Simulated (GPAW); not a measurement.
Here is a GPAW 26.7.0 calculation.

The input POSCAR:

```
EuP
1.0
    0.0000000000      2.9580733393      2.9580733393
    2.9580733393      0.0000000000      2.9580733393
    2.9580733393      2.9580733393      0.0000000000
Eu P
1 1
Direct
    0.0000000000      0.0000000000      0.0000000000
    0.5000000000      0.5000000000      0.5000000000
```

Potentials or basis: GPAW PAW data sets (gpaw-data 1.2.1), pw.

The run is started by

```bash
$ OMP_NUM_THREADS=1 gpaw run POSCAR -p 'mode=PW(800),xc=PBE,kpts={size:(8,8,8),gamma:True},occupations={name:fermi-dirac,width:0.05},nbands=24,convergence={density:1e-05,energy:1e-05},maxiter=150,txt=gpaw.txt' --properties efsMm -w gs.gpw --modify 'atoms.set_initial_magnetic_moments([7.0, 0.0])'
```

(1) Estimate the pressure.

(2) What does it give for the band gap on the k mesh?

Results:

(1) -1.2 GPa.

(2) none (metal or under the smearing width).

Caveat: one-centre terms of the f shell are cut off; spin-orbit coupling is left out, which moves the levels of the heavy elements; a cell with one magnetic atom can't hold antiferromagnetic order, which such compounds often take; without U or exact exchange the f levels are misplaced, which can close gaps and shift moments and volumes.

Cost: the PBE single point behind this (2 atoms in its input) took 64 s (wall time) on one thread of Intel Xeon Platinum 8488C (Sapphire Rapids). The host was shared with other jobs, which can slow a run.
